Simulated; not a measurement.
Runs of the program on BiPt. The structure is hexagonal, space group P6_3/mmc (No. 194). The conventional cell has a = 4.315 Å, b = 4.315 Å, c = 5.490 Å, α = 90.00°, β = 90.00°, γ = 120.00°. Bi (site symmetry -6m2) is surrounded by 6 Pt at 2.84 Å. Around Pt (site symmetry -3m) lie 2 Pt at 2.75 Å and 6 Bi at 2.84 Å.

```tsv
task	level	cell	cutoff (eV)	gap on the mesh (eV)	pressure (GPa)	relaxed volume (Å³/atom)
relaxation of cell and atoms	PBEsol	relaxed	420	none	0.0	(a)
single point	PBEsol	as given	420	none	2.6	-
relaxation of cell and atoms	BLYP	relaxed	420	none	0.0	25.23
relaxation of cell and atoms	r2SCAN	relaxed	500	none	0.0	23.00
```

Alike in all rows: potentials or basis built-in PAW; no spin polarisation; k mesh 7 × 7 × 5; smearing fermi-dirac 0.05 eV.

Fill in the values left out.

(a) 22.59.

Caveats: spin-orbit coupling is left out, which moves the levels of the heavy elements; the PAW data sets come from PBE, with cores solved anew for the run's functional, which leaves a small shift of forces and pressure; the plane-wave basis is chosen anew once the cell has moved, so the energies of steps on either side of that aren't comparable (some runs); the potentials were made for another functional, which shifts forces and pressure (some runs).

A k mesh can miss the band edges, and the runs leave out spin-orbit coupling on Bi, Pt.

A gap of «none» marks a metal or a gap under the smearing width.

Not every run made on this cell is shown here.

Wall-clock times with 4 atoms in the input: PBEsol single point, 1.7 s on 2 threads; BLYP cell relaxation, 16 s on one thread; PBEsol cell relaxation, 24 s on one thread; r2SCAN cell relaxation, 42 s on one thread. They ran on AMD EPYC 7R13 (Zen 3) or Intel Xeon at 2.3 GHz. Each time covers all that its run computed. The hosts were shared with other jobs. The program was a development build.
